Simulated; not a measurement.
## TlI: equation of state with PBE

The system is TlI.

```
Tl I
1.0
     4.19800    0.00000    0.00000
     0.00000    4.19800    0.00000
     0.00000    0.00000    4.19800
Tl I
1 1
Cartesian
  0.0000 0.0000 0.0000
  2.0990 2.0990 2.0990
```

| Property | Result |
| --- | --- |
| Program | unnamed code |
| Task | equation of state |
| Functional | PBE |
| Potentials or basis | built-in PAW |
| Cutoff | 420 eV |
| Density cutoff | 1680 eV |
| k mesh | 6 × 6 × 6 |
| Occupations | fermi-dirac, width 0.05 eV |
| Spin | no spin polarisation |

```
Equilibrium volume : 39.36 Å³/atom (rough: see the caveat)
Bulk modulus       : 16.6 GPa (rough)
```

Energy against volume, from the lowest point:
```tsv
volume (Å³/atom)	energy (meV/atom)
34.772	35.75
35.511	24.08
36.251	15.06
36.991	8.38
37.731	3.80
38.471	1.07
39.211	0.00
```

All runs of the series together: 13 s on 1 thread of Arm Neoverse V1 (shared host).

Caveat: the minimum lies near or beyond the end of the volumes run. The run has no spin-orbit coupling, so splittings on I, Tl are missing.
